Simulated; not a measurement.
**Property card for SnP**

The calculation used DFT PBE, scalar-relativistic, plane waves, PAW.

Settings: cutoff 420 eV, Γ-centred mesh 18×18×18 on the computed 2-atom cell, Gaussian smearing of 0.10 eV; no spin polarisation.

The structure is relaxed at this level of theory with its symmetry kept, and needn't be the ground state of this composition.

Space group Fm-3m (No. 225), cubic, a = 5.593 Å. Sn is surrounded by 6 P at 2.80 Å; around P lie 6 Sn at 2.80 Å.

| Property | Result |
| --- | --- |
| Volume per atom | 21.87 Å³ |
| Formation energy from the elements' standard states (uncorrected) | -0.020 eV/atom |
| Kohn–Sham band gap | none (metal) |
| Density of states at the Fermi level | 0.7 states/eV per cell |
| Orbital (Löwdin) character within 0.5 eV of the Fermi level | P 3p 44 %, Sn 5p 27 %, Sn 5s 22 % |
| Bader charge by site (e) | Sn (1 in the cell) 0.86, P (1 in the cell) -0.86 |

It was relaxed from a Materials Project cell. Löwdin shares on free-atom orbitals overweight diffuse shells.

Wall times with 2 atoms in the input, where recorded: PBE single point, 26 s; PBE cell relaxation, 35 s. They ran on one thread of Intel Xeon at 2.7 GHz. Each time covers all that its run computed. The hosts were shared with other jobs. The program was a development build.
